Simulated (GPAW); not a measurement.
# Cu (Fm-3m) in GPAW: settings compared, part 2 of 2

GPAW 26.7.0.

## (3) Relaxation of cell and atoms, LDA, target pressure 2 GPa, at which the enthalpy is minimised

The input, run.py:

```python
from ase import Atoms
from ase.filters import FrechetCellFilter
from ase.io import write
from ase.optimize import LBFGS
from ase.units import GPa
from gpaw import GPAW, PW

atoms = Atoms(['Cu'],
              cell=[[0.0, 1.8075, 1.8075],
                    [1.8075, 0.0, 1.8075],
                    [1.8075, 1.8075, 0.0]],
              scaled_positions=[[0.0, 0.0, 0.0]],
              pbc=True)

calc = GPAW(mode=PW(600),
            xc='LDA',
            kpts={'size': (13, 13, 13), 'gamma': True},
            occupations={'name': 'fermi-dirac', 'width': 0.05},
            nbands=14,
            convergence={'density': 1e-05, 'forces': 0.0001},
            maxiter=150,
            txt='gpaw.txt')
atoms.calc = calc
opt = LBFGS(FrechetCellFilter(atoms, scalar_pressure=2 * GPa), trajectory='relax.traj', logfile='-')
done = opt.run(fmax=0.05, steps=40)
calc.write('gs.gpw')
write('result.traj', atoms)
print('Converged:', done)
print('Cell:', atoms.cell.cellpar().round(4))
print('Volume:', round(atoms.get_volume(), 4))
print(atoms.get_scaled_positions().round(5))
```

Potentials or basis: the program's PAW data sets (release 1.2.1) made for this functional, pw.

Run with:

```console
> OMP_NUM_THREADS=1 python run.py
```

gpaw.txt:

```text
__  _  _
 | _ |_)|_||  |
 |__||  | ||/\| - 26.7.0

Input parameters:
  mode=PW(ecut=600.0),
  convergence={'density': 1e-05, 'forces': 0.0001},
  kpts=MonkhorstPack(size=(13, 13, 13), gamma=True),
  maxiter=150,
  nbands=14,
  occupations=Occupations(name='fermi-dirac', width=0.05),
  xc=XC(name='LDA')

Diagonalizing LCAO Hamiltonian
Converting LCAO to pw mode

       Cu

Atoms  # Å, Bohr magnetons
|   | symbol |        x |        y |        z |    initial magnetic moments |
|---|--------|----------|----------|----------|-----------------------------|
| 0 |     Cu | 0.000000 | 0.000000 | 0.000000 | ( 0.0000,  0.0000,  0.0000) |

Unit cell  # Å
| periodic |        x |        y |        z |  lengths |    angles |
|----------|----------|----------|----------|----------|-----------|
|      yes | 0.000000 | 1.807500 | 1.807500 | 2.556191 | 60.000000 |
|      yes | 1.807500 | 0.000000 | 1.807500 | 2.556191 | 60.000000 |
|      yes | 1.807500 | 1.807500 | 0.000000 | 2.556191 | 60.000000 |

Number of symmetries: 48
Symmetry operations  # r_c * U_cc + t_c -> r_c
|    | kind |            matrix            |
|----|------|------------------------------|
|  0 |  σ   |  1, 0, 0,  1, 0,-1,  1,-1, 0 |
|  1 |  C2  |  1, 0, 0,  1,-1, 0,  1, 0,-1 |
|  2 |  E   |  1, 0, 0,  0, 1, 0,  0, 0, 1 |
|  3 |  σ   |  1, 0, 0,  0, 0, 1,  0, 1, 0 |
[... 484 lines left out ...]
|  1 |  C2  |  1, 0, 0,  1,-1, 0,  1, 0,-1 |
|  2 |  E   |  1, 0, 0,  0, 1, 0,  0, 0, 1 |
|  3 |  σ   |  1, 0, 0,  0, 0, 1,  0, 1, 0 |
|  4 |  C4  |  1, 0,-1,  1, 0, 0,  1,-1, 0 |
|  5 |  S6  |  1, 0,-1,  1,-1, 0,  1, 0, 0 |
|  6 |  σ   |  1, 0,-1,  0, 1,-1,  0, 0,-1 |
|  7 |  C3  |  1, 0,-1,  0, 0,-1,  0, 1,-1 |
|  8 |  S6  |  1,-1, 0,  1, 0, 0,  1, 0,-1 |
[... 202 lines left out ...]
Stress tensor  # eV/Ang^3
|         x |         y |         z |
|-----------|-----------|-----------|
| -0.019731 | -0.000000 | -0.000000 |
| -0.000000 | -0.019731 |  0.000000 |
| -0.000000 |  0.000000 | -0.019731 |

Forces  # eV/Ang
|        x |        y |       z |
|----------|----------|---------|
| -0.00000 | -0.00000 | 0.00000 |  # Cu   0

Interpolating wave functions to new cell

       Cu

Atoms  # Å, Bohr magnetons
|   | symbol |         x |         y |         z |    initial magnetic moments |
|---|--------|-----------|-----------|-----------|-----------------------------|
| 0 |     Cu | -0.000000 | -0.000000 | -0.000000 | ( 0.0000,  0.0000,  0.0000) |

Unit cell  # Å
| periodic |        x |        y |         z |  lengths |    angles |
|----------|----------|----------|-----------|----------|-----------|
|      yes | 0.000000 | 1.757463 |  1.757463 | 2.485428 | 60.000000 |
|      yes | 1.757463 | 0.000000 |  1.757463 | 2.485428 | 60.000000 |
|      yes | 1.757463 | 1.757463 | -0.000000 | 2.485428 | 60.000000 |

Number of symmetries: 48
Symmetry operations  # r_c * U_cc + t_c -> r_c
|    | kind |            matrix            |
|----|------|------------------------------|
|  0 |  σ   |  1, 0, 0,  1, 0,-1,  1,-1, 0 |
|  1 |  C2  |  1, 0, 0,  1,-1, 0,  1, 0,-1 |
|  2 |  E   |  1, 0, 0,  0, 1, 0,  0, 0, 1 |
|  3 |  σ   |  1, 0, 0,  0, 0, 1,  0, 1, 0 |
|  4 |  C4  |  1, 0,-1,  1, 0, 0,  1,-1, 0 |
|  5 |  S6  |  1, 0,-1,  1,-1, 0,  1, 0, 0 |
|  6 |  σ   |  1, 0,-1,  0, 1,-1,  0, 0,-1 |
|  7 |  C3  |  1, 0,-1,  0, 0,-1,  0, 1,-1 |
|  8 |  S6  |  1,-1, 0,  1, 0, 0,  1, 0,-1 |
[... 201 lines left out ...]
Stress tensor  # eV/Ang^3
|         x |         y |         z |
|-----------|-----------|-----------|
| -0.012029 |  0.000000 | -0.000000 |
|  0.000000 | -0.012029 | -0.000000 |
| -0.000000 | -0.000000 | -0.012029 |

Forces  # eV/Ang
|       x |        y |       z |
|---------|----------|---------|
| 0.00000 | -0.00000 | 0.00000 |  # Cu   0

# Writing to gs.gpw (mode='')
```

stdout:

```text
Step          Energy          fmax
LBFGS:    0       -4.492562        0.998141
LBFGS:    1       -4.524555        0.525742
LBFGS:    2       -4.534609        0.078207
LBFGS:    3       -4.534961        0.004932
Converged: True
Cell: [ 2.4854  2.4854  2.4854 60.     60.     60.    ]
Volume: 10.8565
[[0. 0. 0.]]
```

Results:

| Property | Result |
| --- | --- |
| Free energy | -4.6705 eV |
| Relaxed volume | 10.86 Å³/atom |
| Relaxed cell | a = 2.485 Å, b = 2.485 Å, c = 2.485 Å, α = 60.00°, β = 60.00°, γ = 60.00° |
| Space group after relaxing (to 0.05 Å) | Fm-3m (No. 225) |
| Energy change on relaxing (the enthalpy is what falls) | -30.5 meV/atom |
| Ionic steps | 4 |
| Pressure after relaxing | 1.9 GPa |
| Band gap on the k mesh | none (metal or under the smearing width) |

The path:
| step | energy change (eV) | largest force (eV/Å) | pressure (GPa) | volume (Å³) |
| --- | --- | --- | --- | --- |
| 1 | 0.0000 | 0.0000 | -11.54 | 11.81 |
| 2 | -0.0258 | 0.0000 | -5.44 | 11.32 |
| 3 | -0.0293 | 0.0000 | 3.16 | 10.79 |
| 4 | -0.0305 | 0.0000 | 1.93 | 10.86 |

Final structure:
```yaml
crystal:
  lattice:
    - [0.00000, 1.75746, 1.75746]
    - [1.75746, 0.00000, 1.75746]
    - [1.75746, 1.75746, 0.00000]
  atoms:
    - { symbol: Cu, position: [0.00000, 0.00000, 0.00000] }
```

Levels at points of the mesh, in eV from the Fermi level:
| k point | band 4 | band 5 | band 6 | band 7 | band 8 | band 9 |
| --- | --- | --- | --- | --- | --- | --- |
| (0.00, 0.00, 0.00) | -3.53 | -2.57 | -2.57 | 23.96 | 26.67 | 26.67 |

Caveat: with these Cu and Au data sets, volumes or pressures lay over 1.5 % or 2 GPa off other programs in two to four cells of ten; the real-space grid changes only in steps as the cell moves.

## (4) Relaxation of cell and atoms, PBEsol

run.py, as its differences from that of step 3:

```diff
@@ -3,5 +3,6 @@
 from ase.io import write
-from ase.optimize import LBFGS
-from ase.units import GPa
-from gpaw import GPAW, PW
+from ase.optimize import BFGS
+from gpaw import GPAW, PW, setup_paths
+
+setup_paths.insert(0, '.')
 
@@ -15,3 +16,3 @@
 calc = GPAW(mode=PW(600),
-            xc='LDA',
+            xc='PBEsol',
             kpts={'size': (13, 13, 13), 'gamma': True},
@@ -23,4 +24,4 @@
 atoms.calc = calc
-opt = LBFGS(FrechetCellFilter(atoms, scalar_pressure=2 * GPa), trajectory='relax.traj', logfile='-')
-done = opt.run(fmax=0.05, steps=40)
+opt = BFGS(FrechetCellFilter(atoms), trajectory='relax.traj', logfile='-')
+done = opt.run(fmax=0.02, steps=40)
 calc.write('gs.gpw')
```

Potentials or basis: PAW data sets generated in the run's folder for this functional, pw.

Run with:

```console
> gpaw-setup -f PBEsol Cu
> OMP_NUM_THREADS=1 python run.py
```

Results (log left out):

```yaml
Free_energy: -4.2344 eV
Relaxed_volume: 11.44 Å³/atom
Relaxed_cell: a = 2.529 Å, b = 2.529 Å, c = 2.529 Å, α = 60.00°, β = 60.00°, γ = 60.00°
Space_group_after_relaxing_to_0.05_Å: Fm-3m (No. 225)
Energy_gained_by_relaxing: 5.0 meV/atom
Ionic_steps: 3
Pressure_after_relaxing: 0.1 GPa
Band_gap_on_the_k_mesh: none (metal or under the smearing width)
```

Step by step:
```tsv
step	energy change (eV)	largest force (eV/Å)	pressure (GPa)	volume (Å³)
1	0.0000	0.0000	-4.74	11.81
2	-0.0038	0.0000	-2.56	11.63
3	-0.0050	0.0000	0.13	11.44
```

Final structure:
```
CELL_PARAMETERS angstrom
0.00000 1.78833 1.78833
1.78833 0.00000 1.78833
1.78833 1.78833 0.00000
ATOMIC_POSITIONS crystal
Cu 0.00000 0.00000 0.00000
```

Levels at points of the mesh, in eV from the Fermi level:
```tsv
k point	band 2	band 3	band 4	band 5	band 6	band 7	band 8	band 9	band 10
(0.00, 0.00, 0.00)	-3.30	-3.30	-3.30	-2.43	-2.43	23.17	25.75	25.75	25.75
```

Caveat: with these Cu and Au data sets, volumes or pressures lay over 1.5 % or 2 GPa off other programs in two to four cells of ten; the real-space grid changes only in steps as the cell moves.

## (5) Relaxation of cell and atoms, RPBE

run.py, as its differences from that of step 4:

```diff
@@ -3,6 +3,4 @@
 from ase.io import write
-from ase.optimize import BFGS
-from gpaw import GPAW, PW, setup_paths
-
-setup_paths.insert(0, '.')
+from ase.optimize import LBFGS
+from gpaw import GPAW, PW
 
@@ -16,3 +14,3 @@
 calc = GPAW(mode=PW(600),
-            xc='PBEsol',
+            xc='RPBE',
             kpts={'size': (13, 13, 13), 'gamma': True},
@@ -24,4 +22,4 @@
 atoms.calc = calc
-opt = BFGS(FrechetCellFilter(atoms), trajectory='relax.traj', logfile='-')
-done = opt.run(fmax=0.02, steps=40)
+opt = LBFGS(FrechetCellFilter(atoms), trajectory='relax.traj', logfile='-')
+done = opt.run(fmax=0.02, steps=60)
 calc.write('gs.gpw')
```

Potentials or basis: the program's PAW data sets (release 1.2.1) made for this functional, pw.

Run with:

```console
> OMP_NUM_THREADS=1 python run.py
```

gpaw.txt:

```text
__  _  _
 | _ |_)|_||  |
 |__||  | ||/\| - 26.7.0

Input parameters:
  mode=PW(ecut=600.0),
  convergence={'density': 1e-05, 'forces': 0.0001},
  kpts=MonkhorstPack(size=(13, 13, 13), gamma=True),
  maxiter=150,
  nbands=14,
  occupations=Occupations(name='fermi-dirac', width=0.05),
  xc=XC(name='RPBE')

Diagonalizing LCAO Hamiltonian
Converting LCAO to pw mode

       Cu

Atoms  # Å, Bohr magnetons
|   | symbol |        x |        y |        z |    initial magnetic moments |
|---|--------|----------|----------|----------|-----------------------------|
| 0 |     Cu | 0.000000 | 0.000000 | 0.000000 | ( 0.0000,  0.0000,  0.0000) |

Unit cell  # Å
| periodic |        x |        y |        z |  lengths |    angles |
|----------|----------|----------|----------|----------|-----------|
|      yes | 0.000000 | 1.807500 | 1.807500 | 2.556191 | 60.000000 |
|      yes | 1.807500 | 0.000000 | 1.807500 | 2.556191 | 60.000000 |
|      yes | 1.807500 | 1.807500 | 0.000000 | 2.556191 | 60.000000 |

Number of symmetries: 48
Symmetry operations  # r_c * U_cc + t_c -> r_c
|    | kind |            matrix            |
|----|------|------------------------------|
|  0 |  σ   |  1, 0, 0,  1, 0,-1,  1,-1, 0 |
|  1 |  C2  |  1, 0, 0,  1,-1, 0,  1, 0,-1 |
|  2 |  E   |  1, 0, 0,  0, 1, 0,  0, 0, 1 |
|  3 |  σ   |  1, 0, 0,  0, 0, 1,  0, 1, 0 |
|  4 |  C4  |  1, 0,-1,  1, 0, 0,  1,-1, 0 |
|  5 |  S6  |  1, 0,-1,  1,-1, 0,  1, 0, 0 |
|  6 |  σ   |  1, 0,-1,  0, 1,-1,  0, 0,-1 |
|  7 |  C3  |  1, 0,-1,  0, 0,-1,  0, 1,-1 |
[... 482 lines left out ...]
|  5 |  S6  |  1, 0,-1,  1,-1, 0,  1, 0, 0 |
|  6 |  σ   |  1, 0,-1,  0, 1,-1,  0, 0,-1 |
|  7 |  C3  |  1, 0,-1,  0, 0,-1,  0, 1,-1 |
|  8 |  S6  |  1,-1, 0,  1, 0, 0,  1, 0,-1 |
[... 201 lines left out ...]
Stress tensor  # eV/Ang^3
|         x |         y |         z |
|-----------|-----------|-----------|
| -0.002137 | -0.000000 | -0.000000 |
| -0.000000 | -0.002137 |  0.000000 |
| -0.000000 |  0.000000 | -0.002137 |

Forces  # eV/Ang
|       x |       y |       z |
|---------|---------|---------|
| 0.00000 | 0.00000 | 0.00000 |  # Cu   0

Interpolating wave functions to new cell

       Cu

Atoms  # Å, Bohr magnetons
|   | symbol |        x |         y |        z |    initial magnetic moments |
|---|--------|----------|-----------|----------|-----------------------------|
| 0 |     Cu | 0.000000 | -0.000000 | 0.000000 | ( 0.0000,  0.0000,  0.0000) |

Unit cell  # Å
| periodic |        x |        y |         z |  lengths |    angles |
|----------|----------|----------|-----------|----------|-----------|
|      yes | 0.000000 | 1.843313 |  1.843313 | 2.606838 | 60.000000 |
|      yes | 1.843313 | 0.000000 |  1.843313 | 2.606838 | 60.000000 |
|      yes | 1.843313 | 1.843313 | -0.000000 | 2.606838 | 60.000000 |

Number of symmetries: 48
Symmetry operations  # r_c * U_cc + t_c -> r_c
|    | kind |            matrix            |
|----|------|------------------------------|
|  0 |  σ   |  1, 0, 0,  1, 0,-1,  1,-1, 0 |
|  1 |  C2  |  1, 0, 0,  1,-1, 0,  1, 0,-1 |
|  2 |  E   |  1, 0, 0,  0, 1, 0,  0, 0, 1 |
|  3 |  σ   |  1, 0, 0,  0, 0, 1,  0, 1, 0 |
|  4 |  C4  |  1, 0,-1,  1, 0, 0,  1,-1, 0 |
|  5 |  S6  |  1, 0,-1,  1,-1, 0,  1, 0, 0 |
|  6 |  σ   |  1, 0,-1,  0, 1,-1,  0, 0,-1 |
|  7 |  C3  |  1, 0,-1,  0, 0,-1,  0, 1,-1 |
|  8 |  S6  |  1,-1, 0,  1, 0, 0,  1, 0,-1 |
[... 201 lines left out ...]
Stress tensor  # eV/Ang^3
|         x |         y |         z |
|-----------|-----------|-----------|
| -0.000117 | -0.000000 |  0.000000 |
| -0.000000 | -0.000117 | -0.000000 |
|  0.000000 | -0.000000 | -0.000117 |

Forces  # eV/Ang
|       x |        y |        z |
|---------|----------|----------|
| 0.00000 | -0.00000 | -0.00000 |  # Cu   0

# Writing to gs.gpw (mode='')
```

stdout:

```text
Step          Energy          fmax
LBFGS:    0       -3.176881        0.612597
LBFGS:    1       -3.189554        0.326380
LBFGS:    2       -3.195204        0.026700
LBFGS:    3       -3.195271        0.001464
Converged: True
Cell: [ 2.6068  2.6068  2.6068 60.     60.     60.    ]
Volume: 12.5264
[[0. 0. 0.]]
```

Results:

```
Free energy                            : -3.1953 eV
Relaxed volume                         : 12.53 Å³/atom
Relaxed cell                           : a = 2.607 Å, b = 2.607 Å, c = 2.607 Å, α = 60.00°, β = 60.00°, γ = 60.00°
Space group after relaxing (to 0.05 Å) : Fm-3m (No. 225)
Energy gained by relaxing              : 18.4 meV/atom
Ionic steps                            : 4
Pressure after relaxing                : 0.0 GPa
Band gap on the k mesh                 : none (metal or under the smearing width)
```

The path:
```tsv
step	energy change (eV)	largest force (eV/Å)	pressure (GPa)	volume (Å³)
1	0.0000	0.0000	8.31	11.81
2	-0.0127	0.0000	4.31	12.12
3	-0.0183	0.0000	0.34	12.49
4	-0.0184	0.0000	0.02	12.53
```

Final structure:
```xyz
1
Lattice="0.0000 1.8433 1.8433 1.8433 0.0000 1.8433 1.8433 1.8433 0.0000" Properties=species:S:1:pos:R:3 pbc="T T T"
Cu    0.0000    0.0000    0.0000
```

Caveat: with these Cu and Au data sets, volumes or pressures lay over 1.5 % or 2 GPa off other programs in two to four cells of ten; the real-space grid changes only in steps as the cell moves. RPBE and its kin give volumes clearly too large for solids.

## (6) The runs side by side

```tsv
level	potentials or basis	cell	optimizer	fmax	max steps	target pressure	gap on the mesh (eV)	pressure (GPa)	relaxed volume (Å³/atom)
PBE	GPAW PAW data sets (gpaw-data 1.2.1), pw	relaxed to 20 GPa	LBFGS	0.01 eV/Å	100	20 GPa	none	20.0	-
LDA	the program's PAW data sets (release 1.2.1) made for this functional, pw	relaxed to 2 GPa	LBFGS	0.05 eV/Å	40	2 GPa	none	1.9	-
PBEsol	PAW data sets generated in the run's folder for this functional, pw	relaxed	BFGS	0.02 eV/Å	40	-	none	0.1	11.44
RPBE	the program's PAW data sets (release 1.2.1) made for this functional, pw	relaxed	LBFGS	0.02 eV/Å	60	-	none	0.0	12.53
```

Alike in all rows: task relaxation of cell and atoms; no spin polarisation; k mesh 13 × 13 × 13; cutoff (eV) 600; smearing fermi-dirac 0.05 eV.

Caveats: with these Cu and Au data sets, volumes or pressures lay over 1.5 % or 2 GPa off other programs in two to four cells of ten; the real-space grid changes only in steps as the cell moves.

Absolute energies hang on the potentials; compare differences alone.
